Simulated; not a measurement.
**Mo3Os: competing structures**

Level of theory: DFT PBE, scalar-relativistic, plane waves, PAW. Settings: cutoff 420 eV, Γ-centred meshes no coarser than 0.19 Å⁻¹ for metals and 0.3 Å⁻¹ for insulators (2π included), Gaussian smearing.

These are static lattice energies at zero pressure. Larger cells and other orderings weren't all tried, so the list isn't exhaustive. For metals, differences of a few meV/atom aren't resolved. Spin–orbit coupling is left out. No run is spin-polarised.

| # | started from | space group | atoms | V (Å³/atom) | ΔE (meV/atom) | gap on mesh (eV) |
| --- | --- | --- | --- | --- | --- | --- |
| 1 | database cell | Pm-3n (No. 223) | 8 | 15.5 | 0 | 0.00 |
| 2 | BiF3 (D0_3) type | Fm-3m (No. 225) | 4 | 15.5 | 142 | 0.00 |
| 3 | TiAl3 (D0_22) type | I4/mmm (No. 139) | 4 | 15.5 | 222 | 0.00 |
| 4 | Ni3Sn (D0_19) type | P6_3/mmc (No. 194) | 8 | 15.5 | 245 | 0.00 |
| 5 | Na3As type | P6_3/mmc (No. 194) | 8 | 16.5 | 376 | 0.00 |

The lowest structure: Space group Pm-3n (No. 223), cubic, a = 4.990 Å. Around Mo lie 2 Mo at 2.49 Å, 4 Os at 2.79 Å and 8 Mo at 3.06 Å; around Os lie 12 Mo at 2.79 Å. Its energy against the elements is 0.01 eV/atom. Energies over the elements count from the lowest elemental structures computed at the same level, with no empirical corrections.

Space group Pm-3n (No. 223). a = 4.990 Å, b = 4.990 Å, c = 4.990 Å, α = 90.00°, β = 90.00°, γ = 90.00°
```
atom  site  symmetry       x       y       z
  Mo    6c     -4m.2  0.2500  0.0000  0.5000
  Os    2a      m-3.  0.0000  0.0000  0.0000
```

The second: Space group Fm-3m (No. 225), cubic, a = 6.277 Å. Around Mo on Wyckoff site b (1 atom of the primitive cell) lie 8 Mo at 2.72 Å and 6 Os at 3.14 Å; around Mo on Wyckoff site c (2 atoms of the primitive cell) lie 4 Mo at 2.72 Å, 4 Os at 2.72 Å and 6 Mo at 3.14 Å; around Os lie 8 Mo at 2.72 Å and 6 Mo at 3.14 Å.

Run times: 9 of the runs behind this took 2.9 s to 4.4 min of wall time each (median 33 s), on 1 to 4 threads of various Intel Xeon processors (where recorded). Launch command of the longest: `dft run input.yaml --threads 1 --pin off --max-ram 2560MiB --backend cpu --events-out ev --progress --plain --runs-dir out`. Some hosts were shared, and the program was a development build.
